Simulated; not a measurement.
The crystal of ZrSi (Cmcm), relaxed at this level, has 17.24 Å³/atom and no gap on the mesh:

```cif
data_structure
_symmetry_space_group_name_H-M 'Cmcm'
_symmetry_Int_Tables_number 63
_cell_length_a 3.7306
_cell_length_b 9.8810
_cell_length_c 3.7415
_cell_angle_alpha 90.000
_cell_angle_beta 90.000
_cell_angle_gamma 90.000
_cell_volume 137.92
loop_
_atom_site_label
_atom_site_type_symbol
_atom_site_symmetry_multiplicity
_atom_site_Wyckoff_symbol
_atom_site_fract_x
_atom_site_fract_y
_atom_site_fract_z
_atom_site_occupancy
Zr1 Zr 4 c 0.00000 0.64524 0.25000 1
Si1 Si 4 c 0.00000 0.92140 0.25000 1
```

Cells of 14 atoms of this composition were thrown in at random at the volumes given and pushed apart as soft spheres, like charges further apart, which can already order a small cell. Each cell was relaxed without symmetry on coarser meshes and computed once more; the crystal stands on its own mesh of 12×12×12. Theory: DFT PBEsol, scalar-relativistic, plane waves, PAW.

Cutoff 420 eV; k points 7×5×5 on the computed 14-atom cell (Γ-centred); Gaussian smearing, width 0.10 eV; no spin polarisation. Other cells take the settings in the table.

Question: Where do the relaxations end?

Answer: One draw a row:

| start V/V(crystal) | E − E(crystal) (meV/atom) | final V/V(crystal) | gap on mesh (eV) | space group at 0.1 Å | k mesh | P (GPa) | largest force (eV/Å) |
| --- | --- | --- | --- | --- | --- | --- | --- |
| 1.00 | 437 | 1.019 | 0.00 | P1 | 7×5×5 | 0.0 | 0.18 |
| 1.16 | 458 | 1.078 | 0.00 | P1 | 6×6×5 | 0.0 | 0.06 |
| 1.25 | 382 | 1.049 | 0.00 | P1 | 5×6×5 | 0.0 | 0.09 |

Cost: 6 runs of about 21 core-minutes in all (earlier runs that led there not counted), on Intel Xeon Processor @ 2.70GHz (shared hosts).